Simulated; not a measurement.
## Perturbing H₃OF

Base: a COD entry, its atoms then relaxed with PBE in this cell.

```xyz
20
Lattice="6.2100 0.0000 0.0000 0.0000 4.1720 0.0000 0.0000 0.0000 6.1950" Properties=species:S:1:pos:R:3 pbc="T T T"
H     2.4113    1.8942    1.6395
H     0.6937    2.2778    4.7370
H     5.5163    0.1918    1.4580
H     3.7987    3.9802    4.5555
H     3.7987    2.2778    4.5555
H     5.5163    1.8942    1.4580
H     0.6937    3.9802    4.7370
H     2.4113    0.1918    1.6395
H     1.8798    1.0430    0.2951
H     1.2252    3.1290    3.3926
H     4.9848    1.0430    2.8024
H     4.3302    3.1290    5.8999
O     2.5696    1.0430    1.0702
O     0.5354    3.1290    4.1677
O     5.6746    1.0430    2.0273
O     3.6404    3.1290    5.1248
F     2.1848    3.1290    2.3364
F     0.9202    1.0430    5.4339
F     5.2898    3.1290    0.7611
F     4.0252    1.0430    3.8586
```

Atoms are numbered from 1 in the order listed; like atoms form one site, named after its first atom.

Method: Kohn–Sham DFT, PBE, plane waves and PAW, scalar-relativistic, 420 eV cutoff, Γ-centred 4×5×4 k-points, Fermi–Dirac smearing 0.02 eV.

Task: Variant: x and y stretched by 2 %, ions relaxed. What happens to the gradients (10²¹ V/m²)?

Result: 

```tsv
site	atoms	V_zz base	η base	V_zz variant	η variant
H1	1, 2, 3, 4, 5, …	1.89	0.15	1.94	0.16
H9	9, 10, 11, 12	1.84	0.18	1.74	0.20
O	13, 14, 15, 16	-11.62	0.03	-11.96	0.08
F	17, 18, 19, 20	-6.87	0.03	-6.95	0.06
```

The largest change of V_zz is on O, from -11.62 to -11.96. In per cent, |V_zz| changes by -5 to +3 on H, +3 on O, +1 on F (all sites that start above 0.5).

Run times: of two timed runs behind this (inputs of 20 atoms), the shorter took 24 s of wall time and the longer 28 s, on one thread of Intel Xeon 6975P-C (Granite Rapids). Launch command: `dft run input.yaml --threads 1 --pin off --max-ram 3072MiB --backend cpu --events-out ev --progress --plain --runs-dir out`. The hosts were shared with other jobs. The program was a development build.
